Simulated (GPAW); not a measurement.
A run of GPAW 26.7.0 is set up as follows.

Contents of run.py:

```python
from ase import Atoms
from ase.dft.bandgap import bandgap
from ase.io import write
from ase.units import GPa
from gpaw import GPAW, PW

atoms = Atoms(['O', 'Li', 'Li'],
              cell=[[0.0, 2.3268543819, 2.3268543819],
                    [2.3268543819, 0.0, 2.3268543819],
                    [2.3268543819, 2.3268543819, 0.0]],
              scaled_positions=[[0.0, 0.0, 0.0],
                                [0.25, 0.25, 0.25],
                                [0.75, 0.75, 0.75]],
              pbc=True)

calc = GPAW(mode=PW(800),
            xc='LDA',
            kpts={'size': (10, 10, 10), 'gamma': True},
            occupations={'name': 'fermi-dirac', 'width': 0.05},
            nbands=12,
            convergence={'density': 1e-05, 'energy': 1e-05},
            maxiter=150,
            txt='gpaw.txt')
atoms.calc = calc
energy = atoms.get_potential_energy()
forces = atoms.get_forces()
stress = atoms.get_stress()
calc.write('gs.gpw')
write('result.traj', atoms)
print(f'Energy: {energy:.6f} eV')
print('Forces (eV/A):')
print(forces.round(4))
print('Stress (GPa):', (stress / GPa).round(3))
print('Fermi level:', round(calc.get_fermi_level(), 4), 'eV')
print(f'Gap: {bandgap(calc)[0]:.4f} eV, direct: {bandgap(calc, direct=True)[0]:.4f} eV')

path = atoms.cell.bandpath('GXWKGLUWLK,UX', npoints=100, eps=1e-4)
bs_calc = calc.fixed_density(kpts=path, symmetry='off', nbands=20,
                             convergence={'bands': 'CBM+6.0', 'eigenstates': 1e-6}, txt='bands.txt')
bs = bs_calc.band_structure()
bs.write('bs.json')
print(f'Gap on the path: {bandgap(bs_calc)[0]:.4f} eV')
```

Potentials or basis: the program's PAW data sets (release 1.2.1) made for this functional, pw.

The run is started by

```console
$ OMP_NUM_THREADS=1 python run.py
```

(1) Estimate the band gap on the k mesh.

(2) Predict the pressure.

Answers

(1) 4.77 eV, indirect (least direct gap 5.06 eV).

(2) -5.1 GPa.

Cost: a run of the LDA band structure behind this (3 atoms in its input) took 30 s of wall time on one thread of Intel Xeon Platinum 8375C (Ice Lake). The host was shared, so the time is rough.
